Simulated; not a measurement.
The system is CrTe2.

```
CELL_PARAMETERS angstrom
3.86326 0.00000 0.00000
-1.93163 3.34568 0.00000
0.00000 0.00000 6.19955
ATOMIC_POSITIONS crystal
Te 0.66667 0.33333 0.74788
Te 0.33333 0.66667 0.25212
Cr 0.00000 0.00000 0.50000
```

The cell is a database's computed one.

Base run:

- Program: an electronic-structure code
- Functional: PBEsol
- Potentials or basis: all-electron LAPW, scalar-relativistic
- Cutoff: 258 eV
- Density cutoff: 1034 eV
- Basis error allowed: 0.001 eV/atom
- k mesh: 8 × 8 × 5
- Occupations: fermi-dirac, width 0.05 eV
- Spin: collinear spin, ferromagnetic start
- Starting moments: [0.0, 0.0, 3.0] μB

Its results: band gap on the k mesh none (metal or under the smearing width); pressure -3.8 GPa; largest force 0.237 eV/Å.

The run is repeated on the same cell with these changes: basis error allowed from 0.001 eV/atom to 0.002 eV/atom; spin from collinear spin, ferromagnetic start to no spin polarisation. What comes out?

Band gap on the k mesh none (metal or under the smearing width); pressure -8.1 GPa; largest force 0.298 eV/Å.

Caveats: this functional lacks dispersion, which binds the layers, so the pressure and a relaxed spacing across them are unreliable; a cell with one magnetic atom can't hold antiferromagnetic order, which such compounds often take (some runs).

Not every run made on this cell is shown here.

Cost: of two timed runs behind this (PBEsol single point; inputs of 3 atoms), the shorter took 24 s of wall time and the longer 25 s, on 4 threads of Arm Neoverse V1 or Intel Xeon at 2.5 GHz (Skylake/Cascade Lake). Launch command: `dft run input.yaml --threads 4 --pin off --max-ram 12288MiB --backend cpu --events-out ev --progress --plain --runs-dir out`. The hosts were shared, so the times are rough. The program was a development build.
